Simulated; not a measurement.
Two inputs for BaPbO3

This input was run with an electronic-structure code:

```yaml
crystal:
  lattice:
    - [-3.0035, 4.238, 3.0315]
    - [3.0035, -4.238, 3.0315]
    - [3.0035, 4.238, -3.0315]
  atoms:
    - { symbol: Ba, position: [0.2467, 0.9967, 0.25] }
    - { symbol: Ba, position: [0.7533, 0.0033, 0.75] }
    - { symbol: Pb, position: [0.5, 0.5, 0.0] }
    - { symbol: Pb, position: [0.0, 0.5, 0.5] }
    - { symbol: O, position: [0.2187, 0.5, 0.2187] }
    - { symbol: O, position: [0.7813, 0.0, 0.2813] }
    - { symbol: O, position: [0.7813, 0.5, 0.7813] }
    - { symbol: O, position: [0.2187, 0.0, 0.7187] }
    - { symbol: O, position: [0.6953, 0.4453, 0.25] }
    - { symbol: O, position: [0.3047, 0.5547, 0.75] }
kpoints:
  mp_grid: { grid: [7, 7, 7] }
scf:
  occupations: { method: fermi_dirac, width: 0.02 }
  mixing: { preconditioner: kerker_dos }
hamiltonian:
  xc: pbesol
  pseudopotentials: { kind: paw }
output:
  forces: true
  stress: true
  populations: true
  efg:
    quadrupole_moments_barn: { Ba: 0.236, O: -0.02558 }
    contact_densities: true
  write_density: true
  write_potential: true
  elf: true
  volumetric_format: npy
```

It converged. Of its output the block on the nuclei alone is shown, without the SCF iterations, energies, forces and stress (one atom of each set):

```
--- PAW observables at the nuclei: V_zz in 10²¹ V/m², potentials from the cell's mean, atoms counted from 1 ---
  atom   1  Ba V_zz =    -3.733610   η = 0.6495   by run symmetry: allowed   C_q = -21.3057 MHz
            electrostatic potential = -9627.854695 V   contact ρ = 2062633.740276 e/Å³
  atom   3  Pb V_zz =    -1.522478   η = 0.9582   by run symmetry: allowed
            electrostatic potential = -17481.364291 V   contact ρ = 16510725.796721 e/Å³
  atom   5  O  V_zz =   +12.036507   η = 0.0756   by run symmetry: allowed   C_q = -7.4448 MHz
            electrostatic potential = -628.039206 V   contact ρ = 2145.351158 e/Å³
  atom   9  O  V_zz =   +11.941074   η = 0.0713   by run symmetry: allowed   C_q = -7.3858 MHz
            electrostatic potential = -627.986858 V   contact ρ = 2145.396908 e/Å³
```

(1) Can these gradients be trusted, and how do they compare with a run on standard settings?

## Answers

(1) They agree with the standard run. Against the standard input the change is `scf.mixing.preconditioner`: not typed → kerker_dos; `hamiltonian.xc`: pbe → pbesol. A site carries the number of its first atom; V_zz in 10²¹ V/m².

| site | V_zz standard | η standard | V_zz here | η here |
| --- | --- | --- | --- | --- |
| Ba | -3.78 | 0.66 | -3.73 | 0.65 |
| Pb | -1.51 | 0.99 | -1.52 | 0.96 |
| O5 | 12.17 | 0.07 | 12.04 | 0.08 |
| O9 | 12.09 | 0.07 | 11.94 | 0.07 |

The largest change of V_zz is on O9, from 12.09 to 11.94. In per cent, |V_zz| changes by -1 on Ba, +1 on Pb, -1 on O (all sites that start above 0.5). SCF iterations: 6 and 9.

On the reference run: At this cell the PBE pressure is 7 GPa, so with PBE the cell would grow if it were relaxed. The largest force is 0.3 eV/Å, so the atoms aren't at the calculated equilibrium and relaxing them would move these values. Spin–orbit coupling is left out, which by the program's warning shifts gradients at and beside heavy atoms such as Pb by some per cent, and by up to a factor of two. With a gap of 0.2 eV on this mesh, the gradients can still move by some per cent as the k-mesh gets denser.

Time and hardware: of two timed runs behind this (inputs of 10 atoms), the shorter took 6.3 s of wall time and the longer 7 s, on 4 threads of Intel Xeon 6975P-C (Granite Rapids). Launch command: `dft run input.yaml --threads 4 --pin off --max-ram 10240MiB --backend cpu --events-out ev --progress --plain --runs-dir out`. The hosts were shared, so the times are rough. The program was a development build.
